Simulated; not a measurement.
BiClO, 6 atoms in the cell. It takes space group P4/nmm (No. 129, tetragonal). The conventional cell has a = 3.886 Å, b = 3.886 Å, c = 7.349 Å, α = 90.00°, β = 90.00°, γ = 90.00°. Bi (site symmetry 4mm) is surrounded by 4 O at 2.31 Å. Cl (site symmetry 4mm) is surrounded by 5 Bi at 3.06 to 3.50 Å and 4 O at 3.24 Å and 4 Cl at 3.50 Å. O (site symmetry -4m2) is surrounded by 4 Bi at 2.31 Å. 

```yaml
Program: an electronic-structure code
Task: band structure
Functional: PBEsol
Potentials_or_basis: built-in PAW
Cutoff: "420 eV (not typed: the program's choice for these potentials)"
k_mesh: 7 × 7 × 4
Occupations: fermi-dirac, width 0.05 eV
Spin: spin-orbit coupling, no magnetisation
Path: "[[\"G\", \"X\", \"M\", \"G\", \"Z\", \"R\", \"A\", \"Z\"], [\"X\", \"R\"], [\"M\", \"A\"]]"
Points_for_each_segment_of_the_path: 14
```

Potentials or basis: built-in PAW.

The run is started by

```sh
$ dft run input.yaml --threads 2 --pin off --max-ram 5632MiB --backend cpu --events-out ev --progress --plain --runs-dir out
```

Hardware: 2 threads of Arm Neoverse V2, with other jobs on the host.

Q: How long does it take, and how much memory?

A: Run time: 2.2 min on 2 threads of Arm Neoverse V2, with other jobs on the host, peak memory 1.2 GiB. Counts: scf iterations 8, plane waves 2177, k points 30, bands 71.
